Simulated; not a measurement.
# ZrB (Fm-3m): notebook

The runs below take ZrB through atomic charges, single point, with PBE, r2SCAN+rVV10, PBEsol.

All numbers are computed with an electronic-structure code; they aren't measurements. Logs are shortened: lines on timing, memory, paths and dates and some standing lists are left out, and cuts for length are marked.

**1. Starting point**

It takes space group Fm-3m (No. 225, cubic). Conventional cell: a = 4.650 Å, b = 4.650 Å, c = 4.650 Å, α = 90.00°, β = 90.00°, γ = 90.00°. Zr (site symmetry m-3m) has 6 B at 2.33 Å as nearest neighbours. Around B (site symmetry m-3m) lie 6 Zr at 2.33 Å.

**2. Atomic charges, PBE (volume scaled by 0.88)**

Contents of input.yaml:

```yaml
crystal:
  lattice:
    - [0.0, 2.2280102335, 2.2280102335]
    - [2.2280102335, 0.0, 2.2280102335]
    - [2.2280102335, 2.2280102335, 0.0]
  atoms:
    - { symbol: Zr, position_ang: [0.0, 0.0, 0.0] }
    - { symbol: B, position_ang: [2.228010234, 2.228010234, 2.228010234] }
hamiltonian:
  xc: pbe
  pseudopotentials: { kind: paw, core: large }
kpoints:
  mp_grid: { grid: [10, 10, 10] }
scf:
  occupations: { method: fermi_dirac, width: 0.01 }
output:
  forces: true
  stress: true
  eigenvalues: true
  bader: true
  populations: true
  write_density: true
  write_potential: true
  elf: true
  volumetric_format: npy
```

Potentials or basis: built-in PAW.

Started as:

```console
$ dft run input.yaml --threads 1 --pin off --max-ram 2560MiB --backend cpu --events-out ev --progress --plain --runs-dir out
```

Output:

```text
Warning: of Zr the run reads no dataset of the core that `hamiltonian.pseudopotentials.core` asks for: this build lists none beside the file that it uses, or the input names that file
Warning: RAYON_NUM_THREADS=1 ignored (pool sized by the plan → 1); use --threads N
Engine: dft, x86_64-unknown-linux-gnu
Pseudopotentials: kind: paw
Pseudopotential: Zr, paw, valence charge 12, recommended cutoff 420 eV (normal), Zr.paw
Pseudopotential: B, paw, valence charge 3, recommended cutoff 420 eV (normal), B.paw
Functional definition: PBE
  parameter kappa = 0.804
  parameter beta = 0.06672455060314922
  exchange = pbe_x(kappa = kappa, mu = beta*pi^2/3)
  correlation = pbe_c(beta = beta)
Crystal: 2 atoms, lattice volume = 22.120 Å³
Basis set: ecut = 420 eV, 411 PW (Γ), exchange–correlation on 48×48×48 points (8 copies of the dense FFT grid, shifted against one another)
Bands: 12, of which v1, the nominal top of the filled ones, is band 8 counted from 1 (7 counted from 0)
Symmetry: 48 space group operations
Space group: Fm-3m (ITA 225), of the structure as read, at distance tolerance 2.8e-5 Å
k-points: 47 of 1000
Non-local potential: Zr, projectors of the file, l = 0: 3, l = 1: 2, l = 2: 2, l = 3: 2
Non-local potential: B, projectors of the file, l = 0: 2, l = 1: 2, l = 2: 1
PAW form: soft (Blöchl's): semilocal exchange-correlation on the pseudo side does not see the compensation charge
PAW one-centre angular grid: Zr, 590 points (default); XC on 64 Gauss nodes
PAW one-centre angular grid: B, 110 points (default); XC on 64 Gauss nodes
Initial density: superposition of atomic densities (neutral atoms: chi_scale 0, normalization atom), corrected by the library's trained network
Initial wavefunctions: pseudopotential atomic-orbital guess
Functional: x = pbe(κ = 0.804, μ = 0.2195149727645171), c = pbe(β = 0.06672455060314922)
SCF iter   1: F=—  HF=-4339.087774 eV  |F-HF|=—  |Δ(HF+E_count)|=         —  Δρ=6.80e-3  dr2=7.88e-3  ethr=1.77e-3  ⟨swp⟩=5.9  Hψ=2983  notcnv=0
preconditioner: auto → none  [metal: Δε(μ)=0.031 eV  Ē_g=18.883 eV  σ=0.010 eV  W_gap=0.48  n_scr=8 (ndim 8)  ℏωp=28.5 eV  f_vac=0.000  D(μ)=2.19/eV (n_scr^D=26)  sad-step TF]
SCF iter   2: F=—  HF=-4339.087367 eV  |F-HF|=—  |Δ(HF+E_count)|=   4.07e-4  Δρ=3.99e-3  dr2=2.66e-3  ethr=5.25e-5  ⟨swp⟩=1.8  Hψ=1037  notcnv=0  defer=14
SCF iter   3: F=—  HF=-4339.086767 eV  |F-HF|=—  |Δ(HF+E_count)|=   6.00e-4  Δρ=5.90e-4  dr2=1.02e-4  ethr=1.77e-5  ⟨swp⟩=3.0  Hψ=899  notcnv=0  defer=20
SCF iter   4: F=—  HF=-4339.086741 eV  |F-HF|=—  |Δ(HF+E_count)|=   2.57e-5  Δρ=1.67e-4  dr2=4.29e-6  ethr=6.77e-7  ⟨swp⟩=2.0  Hψ=719  notcnv=0  defer=23
SCF iter   5: F=—  HF=-4339.086738 eV  |F-HF|=—  |Δ(HF+E_count)|=   2.79e-6  Δρ=3.64e-5  dr2=1.03e-7  ethr=2.86e-8  ⟨swp⟩=2.3  Hψ=850  notcnv=0  defer=23
SCF iter   6: F=-4339.086738 eV  HF=-4339.086738 eV  |F-HF|=2.36e-9  |Δ(HF+E_count)|=   7.66e-8  Δρ=5.18e-6  dr2=3.56e-9  ethr=6.67e-10  ⟨swp⟩=8.3  Hψ=2957  notcnv=0
SCF 1 converged in 6 iterations: F = -4339.086738 eV  dr2 = 3.56e-9
SCF converged after 6 iterations
Free energy (F): -4339.086738 eV
Harris-Foulkes:  -4339.086738 eV  (|F-HF|=2.36e-9)
Internal energy: -4339.085978 eV  (E = F + TS)
E sigma→0 (E₀):  -4339.086358 eV
Entropy (-TS):   -0.000760 eV (-0.380 meV/atom)
Fermi energy:    16.786070 eV
--- Per-component energies (eV) ---
  E_band       = -5.554992
  E_kinetic    = 397.944555
  E_local      = -498.583416  (includes V_loc(G=0)·N_el)
  E_nonlocal   = 93.912879
  E_hartree    = 161.150208
  E_xc         = -199.734451
  E_vxc        = -237.005490  (∫ρ·V_xc dr)
  E_paw        = -3033.578841  (= ΣΔE_a)
  E_vpaw       = -84.122693  (= ΣTr[D̂ρ^β])
  E_aug_tail   = 0.000024  (compensation charges beyond the density's cutoff)
  E_ewald      = -1260.196935
  E_smearing   = -0.000760  (= −TS)
  E_closure    = 0.000000  (closes the sum)
  Σ components = -4339.086738   (vs F -4339.086738, Δ=0.00e0)
--- Forces (eV/Å), atoms counted from 1 ---
  atom   1  Zr     0.00000000    -0.00000000    -0.00000000
  atom   2  B      0.00000000    -0.00000000     0.00000000
  max |Σ_I F_I| component: 8.94e-30 eV/Å
--- Stress (GPa, compression-positive) ---
       78.488241       0.000000      -0.000000
       -0.000000      78.488241      -0.000000
       -0.000000       0.000000      78.488241
  P = ⅓ Tr σ = 78.4882 GPa (784.882 kbar)
--- Band table (eV; the first three rows and the last of 47) ---
  k-point 0: bands = ["-29.5195", "-7.1277", "-7.1277", "-7.1277", "8.2828", "18.7594", "18.7594", "18.7594", "20.8576", "20.8576", "20.8576", "20.8955"]
  k-point 1: bands = ["-29.4999", "-7.2826", "-7.1410", "-7.1410", "8.6080", "17.9254", "18.4453", "18.4453", "19.5484", "19.5484", "21.2957", "23.1417"]
  k-point 2: bands = ["-29.4480", "-7.6701", "-7.1753", "-7.1753", "9.4744", "16.5295", "17.0902", "17.0902", "20.1412", "20.1412", "21.8482", "25.7094"]
  k-point 46: bands = ["-29.2374", "-8.1759", "-7.9261", "-7.6540", "10.9559", "15.6634", "16.0109", "16.2129", "21.7216", "23.4129", "24.7567", "26.2344"]
--- Löwdin populations: 2 sites ---
  site symbol       q [e]
     0     Zr     11.5309
     1      B      3.4447
  spilling = 0.001621 (of n_electrons = 15.000000)
--- Bader charges: 2 sites ---
  site symbol  charge [e]  shift [e]
     0     Zr      1.3372     0.0026
     1      B     -1.3372     0.0026
  estimated error of the sums over rays = 7.4e-4 e
```

Wall time 13 s (1 thread of AMD EPYC 7B13 (Zen 3), shared host); peak memory 0.34 GiB.

What came out:

| Item | Value |
| --- | --- |
| Free energy | -4339.0867 eV |
| Pressure | 78.5 GPa |
| Band gap on the k mesh | none (metal or under the smearing width) |
| Bader charges | Zr +1.34; B -1.34 e |

Levels at points of the mesh, in eV from the Fermi level:
```csv
k point,band 4,band 5,band 6,band 7,band 8,band 9,band 10,band 11,band 12
"(0.00, 0.00, 0.00)",-23.91,-8.50,1.97,1.97,1.97,4.07,4.07,4.07,4.11
"(0.00, 0.00, -0.50)",-24.05,-4.58,-2.97,-1.74,-1.74,6.55,6.55,8.47,8.82
"(0.00, -0.50, -0.50)",-24.42,-6.92,-1.55,0.27,2.99,2.99,6.23,7.96,7.96
```

**3. Single point, r2SCAN+rVV10**

Contents of input.yaml:

```yaml
crystal:
  lattice:
    - [0.0, 2.325, 2.325]
    - [2.325, 0.0, 2.325]
    - [2.325, 2.325, 0.0]
  atoms:
    - { symbol: Zr, position: [0.0, 0.0, 0.0] }
    - { symbol: B, position: [0.5, 0.5, 0.5] }
hamiltonian:
  xc: r2scan
  pseudopotentials: { kind: nc, accuracy: stringent }
  dispersion: rvv10
kpoints:
  mp_grid: { grid: [10, 10, 10] }
scf:
  occupations: { method: fermi_dirac, width: 0.025 }
output:
  forces: true
  stress: true
  eigenvalues: true
```

Potentials or basis: PseudoDojo stringent (PBE files).

Started as:

```console
$ dft run input.yaml --threads 1 --pin off --max-ram 2560MiB --backend cpu --events-out ev --progress --plain --runs-dir out
```

Output:

```text
Warning: The stringent table, which hamiltonian.pseudopotentials names, holds the potential of the library's standard table for Zr, B (one content_sha256, or a second file that the publisher made of the same generator input, which states another). The run takes no other species from the library, so that hamiltonian.pseudopotentials.accuracy: standard would change no potential of it. The deck needs no change, but a comparison with a run at hamiltonian.pseudopotentials.accuracy: standard does not test the potential of Zr, B. To test it, run on another potential, such as that of hamiltonian.pseudopotentials: {kind: paw}
Warning: hamiltonian.xc reads the kinetic-energy density τ on the library's norm-conserving files, and those of Zr, B were made for PBE
Warning: RAYON_NUM_THREADS=1 ignored (pool sized by the plan → 1); use --threads N
[... 1 set-up line as earlier in the session ...]
Pseudopotentials: kind: nc
Pseudopotential: Zr, nc, valence charge 12, recommended cutoff 897.975746 eV (normal), Zr.nc.paw (PseudoDojo's, or run here from an input of PseudoDojo's; its table is named by hamiltonian.pseudopotentials.accuracy)
Pseudopotential: B, nc, valence charge 3, recommended cutoff 1034.032677 eV (normal), B.nc.paw (PseudoDojo's, or run here from an input of PseudoDojo's; its table is named by hamiltonian.pseudopotentials.accuracy)
Functional definition: r2SCAN+rVV10
  parameter k0 = 0.174
  parameter k1 = 0.065
  parameter a1 = 4.9479
  exchange = r2scan_x(k0 = k0, k1 = k1, a1 = a1)
  correlation = r2scan_c + rvv10(11.95, 0.0093)
Crystal: 2 atoms, lattice volume = 25.136 Å³
Basis set: ecut = 1034.032677 eV, 1917 PW (Γ), exchange–correlation on 144×144×144 points (64 copies of the dense FFT grid, shifted against one another)
Bands: 12, of which v1, the nominal top of the filled ones, is band 8 counted from 1 (7 counted from 0)
[... 1 set-up line as earlier in the session ...]
Space group: Fm-3m (ITA 225), of the structure as read, at distance tolerance 2.9e-5 Å
k-points: 47 of 1000
Non-local potential: Zr, projectors of the file, l = 0: 2, l = 1: 2, l = 2: 2
Non-local potential: B, projectors of the file, l = 0: 2, l = 1: 2
Initial density: superposition of atomic densities (chi_scale 0.1, normalization cell, long waves kept (reshape's long-wave potential 0.00 eV rms))
[... 1 set-up line as earlier in the session ...]
Functional: x = r2scan, c = r2scan + rvv10(b = 11.95, C = 0.0093); τ floored in thin density (d = 2e-4 eV/Å³)
SCF iter   1: F=—  HF=-1472.808566 eV  |F-HF|=—  |Δ(HF+E_count)|=         —  Δρ=5.69e-2  dr2=1.19e0  dr2_τ=3.04e-1  ethr=3.10e-3  ⟨swp⟩=6.9  Hψ=3840  notcnv=0
preconditioner: auto → none  [metal: Δε(μ)=0.031 eV  Ē_g=19.169 eV  σ=0.025 eV  W_gap=0.29  n_scr=8 (ndim 8)  ℏωp=26.7 eV  f_vac=0.000  D(μ)=1.44/eV (n_scr^D=14)  sad-step TF]
SCF iter   2: F=—  HF=-1472.683555 eV  |F-HF|=—  |Δ(HF+E_count)|=   1.25e-1  Δρ=3.20e-2  dr2=3.58e-1  dr2_τ=1.35e-2  ethr=3.10e-3  ⟨swp⟩=2.1  Hψ=1148  notcnv=0  defer=17
SCF iter   3: F=—  HF=-1472.627995 eV  |F-HF|=—  |Δ(HF+E_count)|=   5.56e-2  Δρ=4.98e-3  dr2=6.42e-3  dr2_τ=3.87e-3  ethr=2.39e-3  ⟨swp⟩=3.0  Hψ=1049  notcnv=0  defer=17
SCF iter   4: F=—  HF=-1472.628173 eV  |F-HF|=—  |Δ(HF+E_count)|=   1.78e-4  Δρ=1.28e-3  dr2=3.68e-4  dr2_τ=6.98e-5  ethr=4.28e-5  ⟨swp⟩=2.5  Hψ=1109  notcnv=0  defer=18
SCF iter   5: F=—  HF=-1472.628249 eV  |F-HF|=—  |Δ(HF+E_count)|=   7.64e-5  Δρ=7.21e-4  dr2=1.88e-4  dr2_τ=3.30e-5  ethr=2.46e-6  ⟨swp⟩=2.0  Hψ=788  notcnv=0  defer=18
SCF iter   6: F=—  HF=-1472.628210 eV  |F-HF|=—  |Δ(HF+E_count)|=   3.91e-5  Δρ=6.11e-5  dr2=1.25e-6  dr2_τ=4.43e-8  ethr=1.25e-6  ⟨swp⟩=2.0  Hψ=687  notcnv=0  defer=18
SCF iter   7: F=—  HF=-1472.628206 eV  |F-HF|=—  |Δ(HF+E_count)|=   4.61e-6  Δρ=4.50e-6  dr2=2.51e-9  dr2_τ=3.77e-9  ethr=6.67e-10  ⟨swp⟩=10.2  Hψ=3518  notcnv=0
SCF iter   8: F=-1472.628206 eV  HF=-1472.628206 eV  |F-HF|=8.09e-11  |Δ(HF+E_count)|=   2.09e-9  Δρ=7.52e-7  dr2=1.57e-10  dr2_τ=8.09e-11  ethr=1.67e-11  ⟨swp⟩=1.9  Hψ=1747  notcnv=0
SCF 1 converged in 8 iterations: F = -1472.628206 eV  dr2 = 1.57e-10
SCF converged after 8 iterations
Free energy (F): -1472.628206 eV
Harris-Foulkes:  -1472.628206 eV  (|F-HF|=8.09e-11)
Internal energy: -1472.624893 eV  (E = F + TS)
E sigma→0 (E₀):  -1472.626549 eV
Entropy (-TS):   -0.003312 eV (-1.656 meV/atom)
Fermi energy:    14.612007 eV
--- Per-component energies (eV) ---
  E_band       = -52.456373
  E_kinetic    = 453.198653
  E_local      = -716.877642  (includes V_loc(G=0)·N_el)
  E_nonlocal   = 151.770249
  E_hartree    = 170.922135
  E_xc         = -324.011764
  E_vxc        = -299.050825  (∫ρ·V_xc dr)
  E_vtau       = 16.658975  (kinetic-family band-sum trace: ∫τ·v_τ [+ j·A + Jᵃ·Aᵃ] dr)
  E_ewald      = -1207.626524
  E_smearing   = -0.003312  (= −TS)
  E_closure    = -0.000000  (closes the sum)
  Σ components = -1472.628206   (vs F -1472.628206, Δ=0.00e0)
--- Forces (eV/Å), atoms counted from 1 ---
  atom   1  Zr    -0.00000000     0.00000000    -0.00000000
  atom   2  B      0.00000000    -0.00000000    -0.00000000
  max |Σ_I F_I| component: 1.22e-30 eV/Å
--- Stress (GPa, compression-positive) ---
       34.231175      -0.000000       0.000000
       -0.000000      34.231175      -0.000000
        0.000000      -0.000000      34.231175
  P = ⅓ Tr σ = 34.2312 GPa (342.312 kbar)
--- Band table (eV; the first three rows and the last of 47) ---
  k-point 0: bands = ["-33.9159", "-10.9005", "-10.9005", "-10.9005", "5.5483", "16.7630", "16.7630", "16.7630", "18.4715", "18.4715", "18.6906", "18.6906"]
  k-point 1: bands = ["-33.9038", "-11.0041", "-10.9095", "-10.9095", "5.8343", "15.9134", "16.3837", "16.3837", "17.4042", "17.4042", "19.0783", "20.7002"]
  k-point 2: bands = ["-33.8720", "-11.2667", "-10.9331", "-10.9331", "6.6238", "14.4241", "15.0580", "15.0580", "17.9754", "17.9754", "19.5465", "23.0773"]
  k-point 46: bands = ["-33.7446", "-11.6073", "-11.4378", "-11.2574", "8.3499", "13.4555", "13.6794", "13.8739", "19.3399", "20.8963", "21.9426", "23.1414"]
```

Run time: 7.9 s. Hardware: 1 thread of AMD EPYC 7B13 (Zen 3), shared host; peak memory 0.53 GiB.

What came out:

| Item | Value |
| --- | --- |
| Free energy | -1472.6282 eV |
| Band gap on the k mesh | none (metal or under the smearing width) |

Caveat: the meta-GGA runs on potentials made for a GGA; the rVV10 pressure on norm-conserving files is uncertain; the potentials were made for another functional, which shifts forces and pressure; pairwise dispersion overbinds metals, which lowers pressure and volume.

(Continued in part 2 of 2.)
